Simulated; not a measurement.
Mo2C under changes of volume

One of the cells (12.507 Å³/atom); the others are scaled copies at fixed shape and fractional positions:

```
Mo C
1.0
     3.05605    0.00000    0.00000
    -1.52802    2.64662    0.00000
     0.00000    0.00000    4.63896
Mo C
2 1
Cartesian
  1.5280 0.8822 3.4803
  0.0000 1.7644 1.1587
  0.0000 0.0000 2.3195
```

The cell comes from a database or a generator and needn't be the stable form of this composition.

| Property | Result |
| --- | --- |
| Program | unnamed code |
| Functional | r2SCAN |
| Potentials or basis | built-in PAW |
| Cutoff | 500 eV (not typed: the program's choice for these potentials) |
| k mesh | 10 × 10 × 6 |
| Occupations | fermi-dirac, width 0.05 eV |
| Spin | no spin polarisation |

```tsv
volume (Å³/atom)	energy over the lowest point (meV/atom)	pressure (GPa)	largest force (eV/Å)
11.757	47.04	21.6	0.734
12.007	19.79	13.5	0.488
12.257	4.51	6.3	0.262
12.507	0.00	-0.3	0.052
12.757	?	?	?
13.007	19.05	-11.5	0.322
13.257	40.78	-16.2	0.488
```

**Question.** What does the run at 12.757 Å³/atom give?

**Answer.** Energy over the lowest point 5.18 meV/atom; pressure -6.2 GPa; largest force 0.142 eV/Å.

Worked out: A Birch-Murnaghan fit of order 3 (a polynomial in V^(-2/3)) to the other rows has its minimum at 12.49 Å³/atom with B0 = V·E''(V) = 312 GPa and B' = 4.3 at fixed shape and positions, which overstates the stiffness. It gives 5.17 meV/atom at 12.757 Å³/atom, against the run's 5.18, and -dE/dV = -6.2 GPa, against -6.2.

Energies are extrapolated to zero smearing.

Caveats: the PAW data sets come from PBE, with cores solved anew for the run's functional, which leaves a small shift of forces and pressure.

Time and hardware: 7 timed runs behind this (r2SCAN single point; inputs of 3 atoms) took 2.8 to 3.7 s of wall time each (median 3.4 s), on 2 threads of AMD EPYC 7R43 (Zen 3). Launch command: `dft run input.yaml --threads 2 --pin off --max-ram 5632MiB --backend cpu --events-out ev --progress --plain --runs-dir out`. The hosts were shared with other jobs. The program was a development build.
